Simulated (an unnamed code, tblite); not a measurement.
# Li3VS4 with GFN1-xTB from a Python script

These are simulated results from tblite 0.8.0, not measurements. The cell began as a database structure and was relaxed with r2SCAN in plane waves (unnamed code). It may be hypothetical. All runs are without spin polarisation, and a magnetic state may lie lower.

It is cubic, P-43m (No. 215); conventional cell a = 5.933 Å, 26.11 Å³ an atom. Li has 4 S at 2.46 Å; V has 4 S at 2.15 Å; S has 1 V at 2.15 Å and 3 Li at 2.46 Å.

tblite solves periodic systems at the zone centre alone, so the script builds a cluster of 2×2×2 conventional cells (64 atoms), which folds in a coarse mesh of k points.

The script, run.py:

```python
import json
from ase import Atoms
from ase.build import make_supercell
from ase.units import Bohr, GPa, Hartree
from tblite.interface import Calculator

atoms = Atoms(['Li', 'Li', 'Li', 'V', 'S', 'S', 'S', 'S'],
              cell=[[5.93341503, 0.0, 0.0], [0.0, 5.93341503, 0.0], [0.0, 0.0, 5.93341503]],
              scaled_positions=[[0.0, 0.0, 0.5], [0.0, 0.5, 0.0], [0.5, 0.0, 0.0], [0.0, 0.0, 0.0], [0.208910628, 0.208910628, 0.208910628], [0.208910628, 0.791089372, 0.791089372], [0.791089372, 0.208910628, 0.791089372], [0.791089372, 0.791089372, 0.208910628]],
              pbc=True)
cluster = make_supercell(atoms, [[2, 0, 0], [0, 2, 0], [0, 0, 2]])
calc = Calculator('GFN1-xTB', cluster.numbers, cluster.positions / Bohr, lattice=cluster.cell[:] / Bohr, periodic=cluster.pbc)
calc.set('temperature', 0.02 / Hartree)
calc.set('max-iter', 150)
res = calc.singlepoint()
levels = res.get('orbital-energies') * Hartree
nv = round(res.get('orbital-occupations').sum() / 2)
cells = len(cluster) // len(atoms)
out = {'energy_per_cell': res.get('energy') * Hartree / cells, 'homo': levels[nv - 1], 'lumo': levels[nv],
       'stress': (-res.get('virial') * Hartree / cluster.get_volume() / GPa).tolist(), 'charges': res.get('charges')[:len(atoms)].tolist(), 'electrons': 2 * nv / cells}
json.dump(out, open('results.json', 'w'))
for key, value in out.items():
    print(key, value)
```

Command: `python run.py`.

What it printed:

```
------------------------------------------------------------
  cycle        total energy    energy error   density error
------------------------------------------------------------
      1     -94.20821086850  -9.4283231E+01   9.9746211E-01
      2     -519.6308207138  -4.2542261E+02   2.7994257E+00
      3     -109.5696247890   4.1006120E+02   6.5704028E-01
      4     -133.4520902532  -2.3882465E+01   7.5965030E-01
      5     -132.2830431770   1.1690471E+00   8.0036545E-01
      6     -297.3645884981  -1.6508155E+02   1.9991640E+00
      7     -116.4439715857   1.8092062E+02   1.2395813E+00
      8     -140.3899088236  -2.3945937E+01   2.1946755E-01
      9     -129.4869301422   1.0902979E+01   7.7488234E-01
     10     -132.9848546135  -3.4979245E+00   4.5023811E-01
     11     -141.3372007374  -8.3523461E+00   3.1503955E-01
     12     -141.0300468669   3.0715387E-01   3.4178382E-01
     13     -140.2777730208   7.5227385E-01   2.8417819E-01
     14     -129.5716557503   1.0706117E+01   6.5575405E-01
     15     -140.4589946728  -1.0887339E+01   2.0609270E-01
     16     -141.3889519509  -9.2995728E-01   2.6105983E-01
     17     -139.9006767027   1.4882752E+00   1.5498772E-01
     18     -140.1499451616  -2.4926846E-01   1.5153892E-01
     19     -141.4353478401  -1.2854027E+00   6.7779766E-02
     20     -141.3830292379   5.2318602E-02   2.9371176E-02
     21     -141.4299266227  -4.6897385E-02   1.5061509E-02
     22     -141.4435400675  -1.3613445E-02   4.9291261E-03
     23     -141.4437441514  -2.0408381E-04   5.9384788E-03
     24     -141.4449443057  -1.2001544E-03   2.4572473E-03
     25     -141.4449587400  -1.4434320E-05   2.2875187E-03
     26     -141.4449135933   4.5146708E-05   2.3237170E-03
     27     -141.4449154337  -1.8404121E-06   2.1768577E-03
     28     -141.4449566949  -4.1261113E-05   1.7918211E-03
     29     -141.4450028810  -4.6186129E-05   1.2633267E-03
     30     -141.4449743923   2.8488663E-05   1.5544068E-03
     31     -141.4450532178  -7.8825501E-05   3.8457580E-04
     32     -141.4450546246  -1.4067480E-06   3.3252796E-04
     33     -141.4450555964  -9.7183462E-07   2.8118001E-04
     34     -141.4450570462  -1.4498151E-06   1.8768904E-04
     35     -141.4450582813  -1.2350370E-06   5.6118503E-05
     36     -141.4450583161  -3.4854537E-08   4.9065250E-05
     37     -141.4450583024   1.3725298E-08   5.9612797E-05
     38     -141.4450583598  -5.7376923E-08   4.6643439E-05
     39     -141.4450584015  -4.1772267E-08   2.0719544E-05
     40     -141.4450584079  -6.3692198E-09   1.1152056E-05
------------------------------------------------------------

energy_per_cell -481.11451069707186
homo -11.264498258620362
lumo -10.19053674325735
stress [[-3.5599969266671656, -3.149403694187919e-07, -3.150762460265238e-07], [-3.149403693585433e-07, -3.5599969266872518, -3.149971618340495e-07], [-3.150762459377067e-07, -3.1499716175429843e-07, -3.559996926652996]]
charges [0.2584772501463871, 0.25847719475862607, 0.2584772259395196, 0.27993469905178836, -0.2638457941513494, -0.2638464602910739, -0.2638464535623727, -0.26384646656233185]
electrons 32.0
```

The cycle table is in hartree for the whole cluster, and the lines after it are in eV (the energy for one cell). The printed stress is in GPa and positive in compression, and the pressure is its mean diagonal.

GFN1-xTB gives a gap of 1.07 eV. On the same cell, plane-wave PBE (unnamed code, 4×4×4 k points and the special points) gives a gap of 1.93 eV and r2SCAN a gap of 2.18 eV; on shared hosts these took about 8.4 and 20 core-seconds on the 8-atom cell. Semilocal gaps usually lie below measured ones. xTB was fitted to molecules, so gaps, charges and pressures of solids can be far off, and the gap also depends on the size of the cluster.

The same script was run on cells scaled at fixed shape and fractional coordinates:

```csv
volume (Å³/atom),energy (meV/atom),"pressure (GPa, positive in compression)",gap (eV)
22.98,-26.4,1.50,1.23
24.54,-25.4,-1.51,1.15
26.11,0.0,-3.56,1.07
27.68,42.1,-4.96,1.01
29.24,95.6,-5.91,0.94
```

A Birch-Murnaghan fit puts the minimum at 23.68 Å³/atom, 9.3 % below the given cell, with a bulk modulus of 45.9 GPa at fixed shape.

xTB was fitted mostly to molecules, and a small cluster samples few k points, so gaps, pressures and kinks along a curve can be far from a solid's.
